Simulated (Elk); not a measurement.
BaS under changes of volume

One of the cells (32.576 Å³/atom); the others are scaled copies at fixed shape and fractional positions:

```
Ba S
1.0
     0.00000    3.19375    3.19375
     3.19375    0.00000    3.19375
     3.19375    3.19375    0.00000
Ba S
1 1
Direct
  0.00000 0.00000 0.00000
  0.50000 0.50000 0.50000
```

- Program: Elk 11.2.3 (patched build)
- Functional: LDA
- Potentials or basis: APW+lo converged
- rgkmax: 10
- k mesh: 7 × 7 × 7
- Occupations: fermi-dirac, width 0.05 eV
- Spin: no spin polarisation

```csv
volume (Å³/atom),energy over the lowest point (meV/atom),gap on the mesh (eV)
30.622,0.00,1.96
31.273,0.73,2.00
31.925,5.49,2.03
32.576,13.85,2.07
33.228,25.42,2.09
33.879,39.84,2.12
34.531,?,?
```

Q: What does the run at 34.531 Å³/atom give?

A: Energy over the lowest point 56.80 meV/atom; gap on the mesh 2.14 eV.

Worked out: A Birch-Murnaghan fit of order 3 (a polynomial in V^(-2/3)) to the other rows has its minimum at 30.83 Å³/atom with B0 = V·E''(V) = 51 GPa and B' = 4.4. It gives 56.83 meV/atom at 34.531 Å³/atom, against the run's 56.80. A parabola through the other rows of the gap, of slope 1.13 eV per unit of ln V there, extrapolates to 2.14 eV, against the run's 2.14.

Energies are extrapolated to zero smearing.

Caveats: spin-orbit coupling is left out, which moves the levels of the heavy elements; an odd mesh through Γ misses points on the zone boundary, where band edges often lie.

Timing: 7 timed runs behind this (LDA equation of state; inputs of 2 atoms) took 34 to 40 s of wall time each (median 38 s), on 2 threads of Arm Neoverse V2. Launch command: `OMP_NUM_THREADS=2 elk`. The hosts were shared, so the times are rough.
